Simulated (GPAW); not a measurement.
Set up this calculation in GPAW 26.7.0, as an ASE script.

```yaml
Task: band structure
Functional: LDA
Potentials_or_basis: PAW data sets generated in the run's folder for this functional
Cutoff: 800 eV
Basis: pw
k_mesh: 7 × 7 × 7
Occupations: fermi-dirac, width 0.05 eV
Spin: no spin polarisation
Maxiter: 150
Band_path: GXWKGLUWLK,UX
Band_points: 60
```

The structure of ZrO2 lies in ZrO2.cif:

```cif
data_ZrO2
_cell_length_a 3.59927634
_cell_length_b 3.59927634
_cell_length_c 3.59927634
_cell_angle_alpha 60.00000000
_cell_angle_beta 60.00000000
_cell_angle_gamma 60.00000000
_space_group_name_H-M_alt 'P1'
_space_group_name_Hall 'P 1'
_space_group_IT_number 1
loop_
_space_group_symop_operation_xyz
'x,y,z'
loop_
_atom_site_label
_atom_site_type_symbol
_atom_site_symmetry_multiplicity
_atom_site_Wyckoff_symbol
_atom_site_fract_x
_atom_site_fract_y
_atom_site_fract_z
_atom_site_occupancy
Zr1 Zr 1 a 0.0000000000 0.0000000000 0.0000000000 1
O1 O 1 a 0.7500000000 0.7500000000 0.7500000000 1
O2 O 1 a 0.2500000000 0.2500000000 0.2500000000 1
```

Measurements of this composition are mostly on another form, of space group No. 14.

The input as run:

run.py

```python
from ase.dft.bandgap import bandgap
from ase.io import read, write
from ase.units import GPa
from gpaw import GPAW, PW, setup_paths

setup_paths.insert(0, '.')

atoms = read('ZrO2.cif')

calc = GPAW(mode=PW(800),
            xc='LDA',
            kpts={'size': (7, 7, 7), 'gamma': True},
            occupations={'name': 'fermi-dirac', 'width': 0.05},
            nbands=24,
            convergence={'density': 1e-05, 'energy': 1e-05},
            maxiter=150,
            txt='gpaw.txt')
atoms.calc = calc
energy = atoms.get_potential_energy()
forces = atoms.get_forces()
stress = atoms.get_stress()
calc.write('gs.gpw')
write('result.traj', atoms)
print(f'Energy: {energy:.6f} eV')
print('Forces (eV/A):')
print(forces.round(4))
print('Stress (GPa):', (stress / GPa).round(3))
print('Fermi level:', round(calc.get_fermi_level(), 4), 'eV')
print(f'Gap: {bandgap(calc)[0]:.4f} eV, direct: {bandgap(calc, direct=True)[0]:.4f} eV')

path = atoms.cell.bandpath('GXWKGLUWLK,UX', npoints=60, eps=1e-4)
bs_calc = calc.fixed_density(kpts=path, symmetry='off', nbands=35,
                             convergence={'bands': 'CBM+6.0', 'eigenstates': 1e-6}, txt='bands.txt')
bs = bs_calc.band_structure()
bs.write('bs.json')
print(f'Gap on the path: {bandgap(bs_calc)[0]:.4f} eV')
```

Potentials or basis: PAW data sets generated in the run's folder for this functional, pw.

The run is started by

```bash
$ gpaw-setup -f LDA O Zr
$ OMP_NUM_THREADS=1 python run.py
```

It gave:

The pressure is -12.1 GPa and the band gap on the k mesh is 3.33 eV, indirect (least direct gap 3.79 eV). The band gap along the path is 3.25 eV, indirect (least direct gap 3.66 eV).

Caveat: the mesh misses the band edges, which the band path finds closer together.

It took 36 s on 1 thread of Intel(R) Xeon(R) Platinum 8375C CPU @ 2.90GHz (Ice Lake) (shared host), peak memory 0.28 GiB.
